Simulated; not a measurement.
## Electric field gradients in BaO2

```xyz
3
Lattice="-1.9008 1.9008 3.3893 1.9008 -1.9008 3.3893 1.9008 1.9008 -3.3893" Properties=species:S:1:pos:R:3 pbc="T T T"
Ba    0.0000    0.0000    0.0000
O     0.0000    0.0000    2.6484
O     0.0000    0.0000    4.1302
```

Atoms are numbered in the order listed.

The cell is COD entry 2001842, as deposited and not checked against the literature; nothing was relaxed.

Methods: DFT, PBE, all-electron PAW with datasets made for the crystal, scalar-relativistic; DFT, PBE, PAW with the program's default frozen-core files, scalar-relativistic.

For the crystal-made all-electron datasets (AE datasets): a Γ-centred 10×10×10 k mesh, Fermi–Dirac smearing of 0.01 eV, cutoff 860 eV (chosen by the program for this cell), no spin polarisation. PAW takes a cutoff of 420 eV at this cell. The runs share mesh, smearing and spin set-up.

Spin–orbit coupling is left out, which moves gradients at and beside heavy atoms by some per cent and at worst by a factor of two.

Vzz is the principal value of largest size of the traceless field-gradient tensor, in 10²¹ V/m², and η = (Vxx − Vyy)/Vzz with |Vzz| ≥ |Vyy| ≥ |Vxx|.

Question: Give the field gradient at each independent site.

Answer: 
```
site  site symmetry  Vzz (η), AE datasets      Vzz (η), PAW
 Ba1          4/mmm      -2.06 (η = 0.00)  -2.04 (η = 0.00)
  O2            4mm      28.15 (η = 0.00)  28.41 (η = 0.00)
```

Question: Taking Q(O-17) = -0.0256 b, what quadrupole coupling constant follows at O2 from AE datasets?

Answer: Cq = eQVzz/h = 24.180 MHz × -0.0256 × (28.15) = -17.4 MHz.

Cost: of two timed runs behind this (inputs of 3 atoms), the shorter needed 21 s of wall time and the longer 68 s, on one thread (processor not recorded). The program was a development build.
